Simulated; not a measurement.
# Ba₂FeMoO₆ at several levels of theory

One geometry, relaxed with PBE, and single points on it; plane waves with PAW potentials, scalar-relativistic unless the row names spin-orbit coupling. Collinear spin, ending at 4.0 μB a primitive cell. +U rows take U_eff Fe 5.30 eV, Mo 4.38 eV on the d shells. Meshes are on the primitive cell of 10 atoms. Gaps are the least over mesh and band path; pressure is positive in compression. Smearing is Gaussian, 0.10 eV.

```
CELL_PARAMETERS angstrom
0.00000 4.06354 4.06354
4.06354 0.00000 4.06354
4.06354 4.06354 0.00000
ATOMIC_POSITIONS crystal
Ba 0.25000 0.25000 0.25000
Ba 0.75000 0.75000 0.75000
Fe 0.50000 0.50000 0.50000
Mo 0.00000 0.00000 0.00000
O 0.75887 0.24113 0.24113
O 0.24113 0.75887 0.24113
O 0.24113 0.75887 0.75887
O 0.75887 0.24113 0.75887
O 0.24113 0.24113 0.75887
O 0.75887 0.75887 0.24113
```

```csv
level,cutoff (eV),k mesh,gap (eV),pressure (GPa),largest moment (μB),rough cost with bands (core-min)
PBE,420,8×8×8,0,0.0,3.55,2.1
r2SCAN,500,8×8×8,0,-3.3,3.75,3
PBE+U,420,8×8×8,1.43,2.2,3.47,18
LDA,420,8×8×8,0,-10.9,3.50,2.2
```

The state reached may not be the lowest one. Spin-orbit coupling is left out except in a row that names it, which matters for the bands of heavy elements.

Hardware for the timed runs behind this: 2 threads of Intel Xeon 6975P-C (Granite Rapids). The hosts were shared, and the program was a development build.
